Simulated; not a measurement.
Crystal: TaSeS.

```
CELL_PARAMETERS angstrom
3.43333 0.00000 0.00000
-1.71666 2.97335 0.00000
0.00000 0.00000 6.39995
ATOMIC_POSITIONS crystal
Ta 0.00000 0.00000 0.01060
Se 0.66667 0.33333 0.74391
S 0.33333 0.66667 0.24549
```

The cell comes from a database or a generator and needn't be the stable form of this composition.

Base run:

* Program: an electronic-structure code
* Functional: r2SCAN
* Potentials or basis: all-electron LAPW, scalar-relativistic
* Cutoff: 266 eV
* Density cutoff: 1063 eV
* Basis error allowed: 0.002 eV/atom
* k mesh: 9 × 9 × 4
* Occupations: fermi-dirac, width 0.05 eV
* Spin: no spin polarisation

Its results: pressure -1.8 GPa; largest force 0.485 eV/Å.

Problem. The run is repeated on the same cell with these changes: functional from r2SCAN to LDA. What comes out?

Solution. Pressure -6.8 GPa; largest force 0.622 eV/Å.

Not every run made on this cell is shown here.

Wall times with 3 atoms in the input: LDA band structure, 29 s; r2SCAN band structure, 33 s. They ran on 2 threads of Arm Neoverse V2. This isn't a like-for-like benchmark. The hosts were shared, so the times are rough. The program was a development build.
